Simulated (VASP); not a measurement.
Runs of VASP 6.6.1 on TiNi. Symmetry: Pm-3m, No. 221, cubic system. The conventional cell has a = 2.988 Å, b = 2.988 Å, c = 2.988 Å, α = 90.00°, β = 90.00°, γ = 90.00°. Ni (site symmetry m-3m) is surrounded by 8 Ti at 2.59 Å. Around Ti (site symmetry m-3m) lie 8 Ni at 2.59 Å. The cell comes from a database or a generator and needn't be the stable form of this composition.

| level | U | moment (μB) |
| --- | --- | --- |
| PBE+U | Ni d U = 5 eV, Ti d U = 5 eV | 0.72 |
| PBE+U | Ni d U = 3 eV, Ti d U = 3 eV | 0.00 |
| PBE+U | Ni d U = 2 eV, Ti d U = 2 eV | 0.00 |
| PBE+U | Ni d U = 8 eV, Ti d U = 8 eV | (a) |
| PBE | - | 0.00 |

Alike in all rows: task density of states; potentials or basis VASP PAW PBE potentials, release 64 (Ni, Ti_sv); spin collinear, antiferromagnetic start; cell as given; k mesh 7 × 7 × 7; cutoff (eV) 520; smearing fermi-dirac 0.05 eV.

**Question.** Fill in the values left out.

**Answer.** (a) 0.70.

Caveats: the U is typed as a test and isn't derived for this compound (some runs).

Run times: 5 timed runs behind this (inputs of 2 atoms) took 42 to 60 s of wall time each (median 50 s), on one MPI rank of Intel Xeon Platinum 8375C (Ice Lake). Launch command: `mpirun -np 1 vasp_std > vasp.out`. The hosts were shared, so the times are rough.
